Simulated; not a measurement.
The system is CuTe.

```
Te Cu
1.0
     3.15500    0.00000    0.00000
     0.00000    4.09200    0.00000
     0.00000    0.00000    6.95600
Te Cu
2 2
Cartesian
  1.5775 2.0460 5.4166
  0.0000 0.0000 1.5394
  1.5775 0.0000 3.8070
  0.0000 2.0460 3.1490
```

Base run:

* Program: an electronic-structure code
* Functional: r2SCAN
* Potentials or basis: all-electron LAPW, scalar-relativistic
* Cutoff: 269 eV
* Density cutoff: 1076 eV
* Basis error allowed: 0.002 eV/atom
* k mesh: 8 × 7 × 4
* Occupations: fermi-dirac, width 0.05 eV
* Spin: no spin polarisation

Its results: pressure -0.4 GPa; largest force 0.291 eV/Å.

The run is repeated on the same cell with these changes: functional from r2SCAN to LDA. What comes out?

Pressure -5.0 GPa; largest force 0.520 eV/Å.

Not every run made on this cell is shown here.

Wall time of the runs with 4 atoms in the input: LDA band structure, 44 s; r2SCAN band structure, 49 s. They ran on 2 threads of Arm Neoverse V2. Each time covers all that its run computed. The hosts were shared, and the program was a development build.
